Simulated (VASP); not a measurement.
Runs of VASP 6.6.1 on MgF2. It takes space group Amm2 (No. 38, orthorhombic). Conventional cell: a = 3.245 Å, b = 2.831 Å, c = 6.991 Å, α = 90.00°, β = 90.00°, γ = 90.00°. Around Mg (site symmetry mm2) lie 7 F at 2.01 to 2.18 Å. Around F (site symmetry mm2) lie 3 Mg at 2.01 to 2.05 Å. F (site symmetry mm2) has 4 Mg at 2.18 Å and 2 F at 2.45 Å as nearest neighbours. The cell comes from a database or a generator and needn't be the stable form of this composition.

```csv
task,level,potentials or basis,k mesh,cutoff (eV),smearing,screening parameter,grid for exact exchange (PRECFOCK),cutoff of the response function,frequency points,empty bands,gap on the mesh (eV),pressure (GPa),largest force (eV/Å)
single point,"HSE(alpha, omega)","VASP PAW PBE potentials, release 64 (Mg, F)",4 × 5 × 5,520,fermi-dirac 0.05 eV,0.1,Fast,-,-,-,8.26,-4.4,0.05
single point,PBE,"VASP PAW PBE potentials, release 64 (Mg_GW, F_GW)",3 × 4 × 4,500,gaussian 0.02 eV,-,-,-,-,-,5.77,-,0.03
single point,"HSE(alpha, omega)","VASP PAW PBE potentials, release 64 (Mg, F)",4 × 5 × 5,520,fermi-dirac 0.05 eV,0.15,Fast,-,-,-,8.07,-4.3,0.05
single point,"HSE(alpha, omega)","VASP PAW PBE potentials, release 64 (Mg, F)",4 × 5 × 5,520,fermi-dirac 0.05 eV,0.6,Fast,-,-,-,(b),(a),0.04
single point,"HSE(alpha, omega)","VASP PAW PBE potentials, release 64 (Mg, F)",4 × 5 × 5,520,fermi-dirac 0.05 eV,0.4,Fast,-,-,-,7.33,-4.1,0.05
single point,"HSE(alpha, omega)","VASP PAW PBE potentials, release 64 (Mg, F)",4 × 5 × 5,520,fermi-dirac 0.05 eV,0.3,Fast,-,-,-,7.59,-4.2,0.05
single point,"HSE(alpha, omega)","VASP PAW PBE potentials, release 64 (Mg, F)",4 × 5 × 5,520,fermi-dirac 0.05 eV,0.2,Fast,-,-,-,(c),-4.3,0.05
```

Alike in all rows: no spin polarisation; cell as given; the mesh is coarse, so values aren't converged.

Problem. Fill in the values left out.

Solution. (a) -3.8; (b) 6.90; (c) 7.90.

Caveats: all runs use coarse meshes; an odd mesh through Γ misses points on the zone boundary, where band edges often lie; the PAW data sets were made with another functional, which shifts forces and pressure a little (some runs); the cutoff is under 1.25 times the usual one of these potentials, so pressure, stress and relaxed cells hold a basis-set (Pulay) error (some runs).

Wall times with 3 atoms in the input: PBE single point, 4.7 s on one MPI rank of AMD EPYC 9R45 (Zen 5); HSE(alpha single point (6 runs), 4.3 to 4.5 min each on one MPI rank of Intel Xeon Platinum 8488C (Sapphire Rapids). Launch command: `mpirun -np 1 vasp_std > vasp.out`. The times give a sense of scale, and aren't a controlled comparison. The hosts were shared with other jobs.
